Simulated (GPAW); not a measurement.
# AlNi (Pm-3m) in GPAW: settings compared

The runs below take AlNi through relaxation of cell and atoms, with PBEsol+D3, PBEsol+D3(BJ), PBEsol+D3(BJ)+ATM.

Program: GPAW 26.7.0. These are calculated values, not measurements. Logs are shortened: lines on timing, memory, paths and dates and some standing lists are left out, and cuts for length are marked. The log counts tension as positive stress, the text compression.

### 1 Starting point

Symmetry: Pm-3m, No. 221, cubic system. Conventional cell: a = 2.881 Å, b = 2.881 Å, c = 2.881 Å, α = 90.00°, β = 90.00°, γ = 90.00°. Around Ni (site symmetry m-3m) lie 8 Al at 2.50 Å. Al (site symmetry m-3m) has 8 Ni at 2.50 Å as nearest neighbours.

### 2 Relaxation of cell and atoms, PBEsol+D3, collinear spin, ferromagnetic start

run.py reads:

```python
from ase import Atoms
from ase.calculators.mixing import SumCalculator
from ase.filters import FrechetCellFilter
from ase.io import write
from ase.optimize import BFGS
from dftd3.ase import DFTD3
from gpaw import GPAW, PW, setup_paths

setup_paths.insert(0, '.')

atoms = Atoms(['Ni', 'Al'],
              cell=[[2.881, 0.0, 0.0],
                    [0.0, 2.881, 0.0],
                    [0.0, 0.0, 2.881]],
              scaled_positions=[[0.5, 0.5, 0.5],
                                [0.0, 0.0, 0.0]],
              pbc=True)
atoms.set_initial_magnetic_moments([1.0, 0.0])

calc = GPAW(mode=PW(600),
            xc='PBEsol',
            kpts={'size': (9, 9, 9), 'gamma': True},
            occupations={'name': 'fermi-dirac', 'width': 0.05},
            nbands=20,
            convergence={'density': 1e-05, 'forces': 0.0001},
            maxiter=150,
            txt='gpaw.txt')
atoms.calc = SumCalculator([calc, DFTD3(method='pbesol', damping='d3zero')])
opt = BFGS(FrechetCellFilter(atoms), trajectory='relax.traj', logfile='-')
done = opt.run(fmax=0.02, steps=60)
calc.write('gs.gpw')
write('result.traj', atoms)
print('Converged:', done)
print('Cell:', atoms.cell.cellpar().round(4))
print('Volume:', round(atoms.get_volume(), 4))
print(atoms.get_scaled_positions().round(5))
```

Potentials or basis: PAW data sets generated in the run's folder for this functional, pw.

Command:

```sh
gpaw-setup -f PBEsol Al Ni
OMP_NUM_THREADS=1 python run.py
```

gpaw.txt:

```text
__  _  _
 | _ |_)|_||  |
 |__||  | ||/\| - 26.7.0

Input parameters:
  mode=PW(ecut=600.0),
  convergence={'density': 1e-05, 'forces': 0.0001},
  kpts=MonkhorstPack(size=(9, 9, 9), gamma=True),
  maxiter=150,
  nbands=20,
  occupations=Occupations(name='fermi-dirac', width=0.05),
  xc=XC(name='PBEsol')

Diagonalizing LCAO Hamiltonian
Converting LCAO to pw mode
   .------.
  /|      |
 * |      |
 | | Ni   |
 | .------.
 |/      /
 Al-----*

Atoms  # Å, Bohr magnetons
|   | symbol |        x |        y |        z |    initial magnetic moments |
|---|--------|----------|----------|----------|-----------------------------|
| 0 |     Ni | 1.440500 | 1.440500 | 1.440500 | ( 0.0000,  0.0000,  1.0000) |
| 1 |     Al | 0.000000 | 0.000000 | 0.000000 | ( 0.0000,  0.0000,  0.0000) |

Unit cell  # Å
| periodic |        x |        y |        z |  lengths |    angles |
|----------|----------|----------|----------|----------|-----------|
|      yes | 2.881000 | 0.000000 | 0.000000 | 2.881000 | 90.000000 |
|      yes | 0.000000 | 2.881000 | 0.000000 | 2.881000 | 90.000000 |
|      yes | 0.000000 | 0.000000 | 2.881000 | 2.881000 | 90.000000 |

Number of symmetries: 48
Symmetry operations  # r_c * U_cc + t_c -> r_c
|    | kind |            matrix            |
|----|------|------------------------------|
|  0 |  E   |  1, 0, 0,  0, 1, 0,  0, 0, 1 |
|  1 |  σ   |  1, 0, 0,  0, 1, 0,  0, 0,-1 |
|  2 |  σ   |  1, 0, 0,  0, 0, 1,  0, 1, 0 |
|  3 |  C4  |  1, 0, 0,  0, 0, 1,  0,-1, 0 |
|  4 |  C4  |  1, 0, 0,  0, 0,-1,  0, 1, 0 |
|  5 |  σ   |  1, 0, 0,  0, 0,-1,  0,-1, 0 |
|  6 |  σ   |  1, 0, 0,  0,-1, 0,  0, 0, 1 |
|  7 |  C2  |  1, 0, 0,  0,-1, 0,  0, 0,-1 |
|  8 |  σ   |  0, 1, 0,  1, 0, 0,  0, 0, 1 |
|  9 |  C2  |  0, 1, 0,  1, 0, 0,  0, 0,-1 |
| 10 |  C3  |  0, 1, 0,  0, 0, 1,  1, 0, 0 |
| 11 |  S6  |  0, 1, 0,  0, 0, 1, -1, 0, 0 |
| 12 |  S6  |  0, 1, 0,  0, 0,-1,  1, 0, 0 |
| 13 |  C3  |  0, 1, 0,  0, 0,-1, -1, 0, 0 |
| 14 |  C4  |  0, 1, 0, -1, 0, 0,  0, 0, 1 |
| 15 |  S4  |  0, 1, 0, -1, 0, 0,  0, 0,-1 |
| 16 |  C3  |  0, 0, 1,  1, 0, 0,  0, 1, 0 |
| 17 |  S6  |  0, 0, 1,  1, 0, 0,  0,-1, 0 |
| 18 |  σ   |  0, 0, 1,  0, 1, 0,  1, 0, 0 |
| 19 |  C4  |  0, 0, 1,  0, 1, 0, -1, 0, 0 |
| 20 |  C2  |  0, 0, 1,  0,-1, 0,  1, 0, 0 |
| 21 |  S4  |  0, 0, 1,  0,-1, 0, -1, 0, 0 |
[... 206 lines left out ...]
|          1 |       -54.666 |     1.000 |       -54.666 |     1.000 |
|          2 |       -54.666 |     1.000 |       -54.666 |     1.000 |
|          3 |        -2.273 |     1.000 |        -2.273 |     1.000 |
|          4 |         5.640 |     1.000 |         5.640 |     1.000 |
|          5 |         5.640 |     1.000 |         5.640 |     1.000 |
[... 9 lines left out ...]
|         15 |        29.844 |     0.000 |        29.844 |     0.000 |
|         16 |        29.844 |     0.000 |        29.844 |     0.000 |
|        ... |               |           |               |           |
|         19 |        32.414 |     0.000 |        32.414 |     0.000 |

No gap
No difference between direct/indirect transitions

Stress tensor  # eV/Ang^3
|         x |         y |        z |
|-----------|-----------|----------|
|  0.014158 | -0.000000 | 0.000000 |
| -0.000000 |  0.014158 | 0.000000 |
|  0.000000 |  0.000000 | 0.014158 |

Forces  # eV/Ang
|       x |       y |       z |
|---------|---------|---------|
| 0.00000 | 0.00000 | 0.00000 |  # Ni   0
| 0.00000 | 0.00000 | 0.00000 |  # Al   1

Interpolating wave functions to new cell

           Ni

       Al

Atoms  # Å, Bohr magnetons
|   | symbol |        x |         y |         z |    initial magnetic moments |
|---|--------|----------|-----------|-----------|-----------------------------|
| 0 |     Ni | 1.435434 |  1.435434 |  1.435434 | ( 0.0000,  0.0000,  0.0000) |
| 1 |     Al | 0.000000 | -0.000000 | -0.000000 | ( 0.0000,  0.0000,  0.0000) |

Unit cell  # Å
| periodic |        x |        y |        z |  lengths |    angles |
|----------|----------|----------|----------|----------|-----------|
|      yes | 2.870869 | 0.000000 | 0.000000 | 2.870869 | 90.000000 |
|      yes | 0.000000 | 2.870869 | 0.000000 | 2.870869 | 90.000000 |
|      yes | 0.000000 | 0.000000 | 2.870869 | 2.870869 | 90.000000 |

Number of symmetries: 48
Symmetry operations  # r_c * U_cc + t_c -> r_c
|    | kind |            matrix            |
|----|------|------------------------------|
|  0 |  E   |  1, 0, 0,  0, 1, 0,  0, 0, 1 |
|  1 |  σ   |  1, 0, 0,  0, 1, 0,  0, 0,-1 |
|  2 |  σ   |  1, 0, 0,  0, 0, 1,  0, 1, 0 |
|  3 |  C4  |  1, 0, 0,  0, 0, 1,  0,-1, 0 |
|  4 |  C4  |  1, 0, 0,  0, 0,-1,  0, 1, 0 |
|  5 |  σ   |  1, 0, 0,  0, 0,-1,  0,-1, 0 |
|  6 |  σ   |  1, 0, 0,  0,-1, 0,  0, 0, 1 |
|  7 |  C2  |  1, 0, 0,  0,-1, 0,  0, 0,-1 |
|  8 |  σ   |  0, 1, 0,  1, 0, 0,  0, 0, 1 |
|  9 |  C2  |  0, 1, 0,  1, 0, 0,  0, 0,-1 |
| 10 |  C3  |  0, 1, 0,  0, 0, 1,  1, 0, 0 |
| 11 |  S6  |  0, 1, 0,  0, 0, 1, -1, 0, 0 |
| 12 |  S6  |  0, 1, 0,  0, 0,-1,  1, 0, 0 |
| 13 |  C3  |  0, 1, 0,  0, 0,-1, -1, 0, 0 |
| 14 |  C4  |  0, 1, 0, -1, 0, 0,  0, 0, 1 |
| 15 |  S4  |  0, 1, 0, -1, 0, 0,  0, 0,-1 |
| 16 |  C3  |  0, 0, 1,  1, 0, 0,  0, 1, 0 |
| 17 |  S6  |  0, 0, 1,  1, 0, 0,  0,-1, 0 |
| 18 |  σ   |  0, 0, 1,  0, 1, 0,  1, 0, 0 |
| 19 |  C4  |  0, 0, 1,  0, 1, 0, -1, 0, 0 |
| 20 |  C2  |  0, 0, 1,  0,-1, 0,  1, 0, 0 |
| 21 |  S4  |  0, 0, 1,  0,-1, 0, -1, 0, 0 |
[... 177 lines left out ...]
Energy contributions:
  Kinetic:          11.803895
  Coulomb:          -6.970609
  Zero:              0.081118
  External:          0.000000
  Xc:              -18.288393
  Entropy:          -0.006365
  Spinorbit:         0.000000
  ----------------------------
  Free energy:     -13.380354
  Extrapolated:    -13.377171

dipole moment: (-4.908878, -4.908878, -4.908878)  # |e|*Ang

Total magnetic moment: (0.000000, 0.000000, 0.000000)

Local magnetic moments
|        x |        y |         z |
|----------|----------|-----------|
| 0.000000 | 0.000000 | -0.000000 |  # Ni   0
| 0.000000 | 0.000000 |  0.000000 |  # Al   1

Fermi level: 9.068
Eigenvalues  # (at kpt = [0.000, 0.000, 0.000])
| band index |      eig [eV] | occ [0-1] |      eig [eV] | occ [0-1] |
|------------|---------------|-----------|---------------|-----------|
|          0 |       -54.561 |     1.000 |       -54.561 |     1.000 |
|          1 |       -54.561 |     1.000 |       -54.561 |     1.000 |
|          2 |       -54.561 |     1.000 |       -54.561 |     1.000 |
|          3 |        -2.222 |     1.000 |        -2.222 |     1.000 |
|          4 |         5.718 |     1.000 |         5.718 |     1.000 |
|          5 |         5.718 |     1.000 |         5.718 |     1.000 |
[... 9 lines left out ...]
|         15 |        30.096 |     0.000 |        30.096 |     0.000 |
|         16 |        30.096 |     0.000 |        30.096 |     0.000 |
|        ... |               |           |               |           |
|         19 |        32.656 |     0.000 |        32.656 |     0.000 |

No gap
No difference between direct/indirect transitions

Stress tensor  # eV/Ang^3
|         x |         y |        z |
|-----------|-----------|----------|
|  0.002983 | -0.000000 | 0.000000 |
| -0.000000 |  0.002983 | 0.000000 |
|  0.000000 |  0.000000 | 0.002983 |

Forces  # eV/Ang
|        x |        y |        z |
|----------|----------|----------|
| -0.00000 | -0.00000 | -0.00000 |  # Ni   0
| -0.00000 | -0.00000 | -0.00000 |  # Al   1

Interpolating wave functions to new cell

           Ni

       Al

Atoms  # Å, Bohr magnetons
|   | symbol |         x |         y |         z |    initial magnetic moments |
|---|--------|-----------|-----------|-----------|-----------------------------|
| 0 |     Ni |  1.420872 |  1.420872 |  1.420872 | ( 0.0000,  0.0000, -0.0000) |
| 1 |     Al | -0.000000 | -0.000000 | -0.000000 | ( 0.0000,  0.0000,  0.0000) |

Unit cell  # Å
| periodic |        x |         y |         z |  lengths |    angles |
|----------|----------|-----------|-----------|----------|-----------|
|      yes | 2.841744 |  0.000000 |  0.000000 | 2.841744 | 90.000000 |
|      yes | 0.000000 |  2.841744 | -0.000000 | 2.841744 | 90.000000 |
|      yes | 0.000000 | -0.000000 |  2.841744 | 2.841744 | 90.000000 |

Number of symmetries: 48
Symmetry operations  # r_c * U_cc + t_c -> r_c
|    | kind |            matrix            |
|----|------|------------------------------|
|  0 |  E   |  1, 0, 0,  0, 1, 0,  0, 0, 1 |
|  1 |  σ   |  1, 0, 0,  0, 1, 0,  0, 0,-1 |
|  2 |  σ   |  1, 0, 0,  0, 0, 1,  0, 1, 0 |
|  3 |  C4  |  1, 0, 0,  0, 0, 1,  0,-1, 0 |
|  4 |  C4  |  1, 0, 0,  0, 0,-1,  0, 1, 0 |
|  5 |  σ   |  1, 0, 0,  0, 0,-1,  0,-1, 0 |
|  6 |  σ   |  1, 0, 0,  0,-1, 0,  0, 0, 1 |
|  7 |  C2  |  1, 0, 0,  0,-1, 0,  0, 0,-1 |
|  8 |  σ   |  0, 1, 0,  1, 0, 0,  0, 0, 1 |
|  9 |  C2  |  0, 1, 0,  1, 0, 0,  0, 0,-1 |
| 10 |  C3  |  0, 1, 0,  0, 0, 1,  1, 0, 0 |
| 11 |  S6  |  0, 1, 0,  0, 0, 1, -1, 0, 0 |
| 12 |  S6  |  0, 1, 0,  0, 0,-1,  1, 0, 0 |
| 13 |  C3  |  0, 1, 0,  0, 0,-1, -1, 0, 0 |
| 14 |  C4  |  0, 1, 0, -1, 0, 0,  0, 0, 1 |
| 15 |  S4  |  0, 1, 0, -1, 0, 0,  0, 0,-1 |
| 16 |  C3  |  0, 0, 1,  1, 0, 0,  0, 1, 0 |
| 17 |  S6  |  0, 0, 1,  1, 0, 0,  0,-1, 0 |
| 18 |  σ   |  0, 0, 1,  0, 1, 0,  1, 0, 0 |
| 19 |  C4  |  0, 0, 1,  0, 1, 0, -1, 0, 0 |
| 20 |  C2  |  0, 0, 1,  0,-1, 0,  1, 0, 0 |
| 21 |  S4  |  0, 0, 1,  0,-1, 0, -1, 0, 0 |
[... 178 lines left out ...]
Energy contributions:
  Kinetic:          14.680150
  Coulomb:          -9.187099
  Zero:              0.076053
  External:          0.000000
  Xc:              -18.933077
  Entropy:          -0.006084
  Spinorbit:         0.000000
  ----------------------------
  Free energy:     -13.370058
  Extrapolated:    -13.367016

dipole moment: (-4.857764, -4.857764, -4.857764)  # |e|*Ang

Total magnetic moment: (0.000000, 0.000000, -0.000000)

Local magnetic moments
|        x |        y |         z |
|----------|----------|-----------|
| 0.000000 | 0.000000 | -0.000000 |  # Ni   0
| 0.000000 | 0.000000 |  0.000000 |  # Al   1

Fermi level: 9.461
Eigenvalues  # (at kpt = [0.000, 0.000, 0.000])
| band index |      eig [eV] | occ [0-1] |      eig [eV] | occ [0-1] |
|------------|---------------|-----------|---------------|-----------|
|          0 |       -54.251 |     1.000 |       -54.251 |     1.000 |
|          1 |       -54.251 |     1.000 |       -54.251 |     1.000 |
|          2 |       -54.251 |     1.000 |       -54.251 |     1.000 |
|          3 |        -2.069 |     1.000 |        -2.069 |     1.000 |
|          4 |         5.947 |     1.000 |         5.947 |     1.000 |
|          5 |         5.947 |     1.000 |         5.947 |     1.000 |
[... 9 lines left out ...]
|         15 |        30.838 |     0.000 |        30.838 |     0.000 |
|         16 |        30.838 |     0.000 |        30.838 |     0.000 |
|        ... |               |           |               |           |
|         19 |        33.367 |     0.000 |        33.367 |     0.000 |

No gap
No difference between direct/indirect transitions

Stress tensor  # eV/Ang^3
|         x |         y |         z |
|-----------|-----------|-----------|
| -0.032410 | -0.000000 |  0.000000 |
| -0.000000 | -0.032410 | -0.000000 |
|  0.000000 | -0.000000 | -0.032410 |

Forces  # eV/Ang
|        x |        y |        z |
|----------|----------|----------|
|  0.00000 |  0.00000 | -0.00000 |  # Ni   0
| -0.00000 | -0.00000 | -0.00000 |  # Al   1

# Writing to gs.gpw (mode='')
```

Wall time 84 s (1 thread of Arm Neoverse V1, shared host); peak memory 0.21 GiB.

What came out:

- Free energy: -13.9046 eV
- Relaxed volume: 11.47 Å³/atom
- Relaxed cell: a = 2.842 Å, b = 2.842 Å, c = 2.842 Å, α = 90.00°, β = 90.00°, γ = 90.00°
- Space group after relaxing (to 0.05 Å): Pm-3m (No. 221)
- Energy gained by relaxing: 9.9 meV/atom
- Ionic steps: 3
- Pressure after relaxing: 0.3 GPa
- Band gap on the k mesh: none (metal or under the smearing width)
- Net moment: 0.00 μB per cell
- Dispersion energy per atom: -0.267 eV

The path:
| step | energy change (eV) | largest force (eV/Å) | pressure (GPa) | volume (Å³) |
| --- | --- | --- | --- | --- |
| 1 | 0.0000 | 0.0000 | -6.61 | 23.91 |
| 2 | -0.0091 | 0.0000 | -4.96 | 23.66 |
| 3 | -0.0199 | 0.0000 | 0.27 | 22.95 |

Final structure:
```cif
data_structure
_symmetry_space_group_name_H-M 'P 1'
_symmetry_Int_Tables_number 1
_cell_length_a 2.8417
_cell_length_b 2.8417
_cell_length_c 2.8417
_cell_angle_alpha 90.000
_cell_angle_beta 90.000
_cell_angle_gamma 90.000
_cell_volume 22.95
loop_
_atom_site_label
_atom_site_type_symbol
_atom_site_fract_x
_atom_site_fract_y
_atom_site_fract_z
_atom_site_occupancy
Ni1 Ni 0.50000 0.50000 0.50000 1
Al1 Al 0.00000 0.00000 0.00000 1
```

Caveat: each step starts from the last one's moments, so a moment once lost doesn't come back; the stock nickel data set gives pressures a few GPa off other programs; the real-space grid changes only in steps as the cell moves; pairwise dispersion overbinds metals, which lowers pressure and volume.

(Continued in part 2 of 2.)
